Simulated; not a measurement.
An input and the part of its output that reports the observables at the nuclei.

The start is a refined structure from the COD.

```yaml
crystal:
  lattice:
    - [10.5565, 0.0, 0.0]
    - [-5.27825, 9.1421971751, 0.0]
    - [0.0, 0.0, 7.7584]
  atoms:
    - { symbol: Ba, position: [0.3333333333, 0.6666666667, 0.99923] }
    - { symbol: Ba, position: [0.6666666667, 0.3333333333, 0.49923] }
    - { symbol: Ba, position: [0.6666666667, 0.3333333333, 0.00077] }
    - { symbol: Ba, position: [0.3333333333, 0.6666666667, 0.50077] }
    - { symbol: Ba, position: [0.25686, 0.01113, 0.25] }
    - { symbol: Ba, position: [0.24573, 0.25686, 0.75] }
    - { symbol: Ba, position: [0.98887, 0.24573, 0.25] }
    - { symbol: Ba, position: [0.74314, 0.98887, 0.75] }
    - { symbol: Ba, position: [0.75427, 0.74314, 0.25] }
    - { symbol: Ba, position: [0.01113, 0.75427, 0.75] }
    - { symbol: V, position: [0.37108, 0.40508, 0.25] }
    - { symbol: V, position: [0.966, 0.37108, 0.75] }
    - { symbol: V, position: [0.59492, 0.966, 0.25] }
    - { symbol: V, position: [0.62892, 0.59492, 0.75] }
    - { symbol: V, position: [0.034, 0.62892, 0.25] }
    - { symbol: V, position: [0.40508, 0.034, 0.75] }
    - { symbol: Cl, position: [0.0, 0.0, 0.0] }
    - { symbol: Cl, position: [0.0, 0.0, 0.5] }
    - { symbol: O, position: [0.4697, 0.5934, 0.25] }
    - { symbol: O, position: [0.8763, 0.4697, 0.75] }
    - { symbol: O, position: [0.4066, 0.8763, 0.25] }
    - { symbol: O, position: [0.5303, 0.4066, 0.75] }
    - { symbol: O, position: [0.1237, 0.5303, 0.25] }
    - { symbol: O, position: [0.5934, 0.1237, 0.75] }
    - { symbol: O, position: [0.4809, 0.3274, 0.25] }
    - { symbol: O, position: [0.1535, 0.4809, 0.75] }
    - { symbol: O, position: [0.6726, 0.1535, 0.25] }
    - { symbol: O, position: [0.5191, 0.6726, 0.75] }
    - { symbol: O, position: [0.8465, 0.5191, 0.25] }
    - { symbol: O, position: [0.3274, 0.8465, 0.75] }
    - { symbol: O, position: [0.2597, 0.3541, 0.075] }
    - { symbol: O, position: [0.9056, 0.2597, 0.575] }
    - { symbol: O, position: [0.6459, 0.9056, 0.075] }
    - { symbol: O, position: [0.7403, 0.6459, 0.575] }
    - { symbol: O, position: [0.0944, 0.7403, 0.075] }
    - { symbol: O, position: [0.3541, 0.0944, 0.575] }
    - { symbol: O, position: [0.7403, 0.6459, 0.925] }
    - { symbol: O, position: [0.0944, 0.7403, 0.425] }
    - { symbol: O, position: [0.3541, 0.0944, 0.925] }
    - { symbol: O, position: [0.2597, 0.3541, 0.425] }
    - { symbol: O, position: [0.9056, 0.2597, 0.925] }
    - { symbol: O, position: [0.6459, 0.9056, 0.425] }
kpoints:
  mp_grid: { grid: [3, 3, 3] }
scf:
  occupations: { method: fermi_dirac, width: 0.02 }
hamiltonian:
  xc: pbe
  pseudopotentials: { kind: paw }
output:
  forces: true
  stress: true
  populations: true
  efg:
    quadrupole_moments_barn: { Ba: 0.236, V: -0.052, Cl: -0.08112, O: -0.02558 }
    contact_densities: true
relax:
  f_tol: 0.02
  max_steps: 60
```

```sh
dft run input.yaml --threads 1 --pin off --max-ram 3072MiB --backend cpu --events-out ev --progress --plain --runs-dir out
```

The run relaxes the ions first, and the block belongs to the relaxed positions.

Of the output, the block on the nuclei alone is shown; the set-up, the SCF iterations, energies, forces and stress are cut. One atom of each set with nearly equal values is shown.

```
--- PAW observables at the nuclei: V_zz in 10²¹ V/m², potentials from the cell's mean, atoms counted from 1 ---
  atom   1  Ba V_zz =    -6.258465   η = 0.0000   by run symmetry: allowed   C_q = -35.7136 MHz
            electrostatic potential = -9623.113483 V   contact ρ = 2065454.791590 e/Å³
  atom   5  Ba V_zz =    -9.570099   η = 0.6988   by run symmetry: allowed   C_q = -54.6113 MHz
            electrostatic potential = -9622.871141 V   contact ρ = 2065456.283396 e/Å³
  atom  11  V  V_zz =    -2.461289   η = 0.1573   by run symmetry: allowed   C_q = +3.0947 MHz
            electrostatic potential = -2689.359468 V   contact ρ = 66021.444150 e/Å³
  atom  17  Cl V_zz =    +2.599762   η = 0.0000   by run symmetry: allowed   C_q = -5.0994 MHz
            electrostatic potential = -1778.160432 V   contact ρ = 24093.685735 e/Å³
  atom  19  O  V_zz =    +1.388016   η = 0.0996   by run symmetry: allowed   C_q = -0.8585 MHz
            electrostatic potential = -623.740077 V   contact ρ = 2158.683363 e/Å³
  atom  25  O  V_zz =    -1.416800   η = 0.5305   by run symmetry: allowed   C_q = +0.8763 MHz
            electrostatic potential = -623.817992 V   contact ρ = 2158.615997 e/Å³
  atom  31  O  V_zz =    -1.179462   η = 0.6207   by run symmetry: allowed   C_q = +0.7295 MHz
            electrostatic potential = -623.764199 V   contact ρ = 2159.040576 e/Å³
```

The relaxation (6 steps) took 2 min of wall time (2 min of CPU time) and 1.8 GiB at its peak, on 1 thread of AMD EPYC 9R45 96-Core Processor (Zen 5) (x86_64; 16 cores open to the job, memory cap 3.0 GiB, no GPU), a shared host with a load of 0.5 a core.

Without spin–orbit coupling (the program notes it for Ba) the gradients can shift by some per cent, and by up to a factor of two, as the program warns.
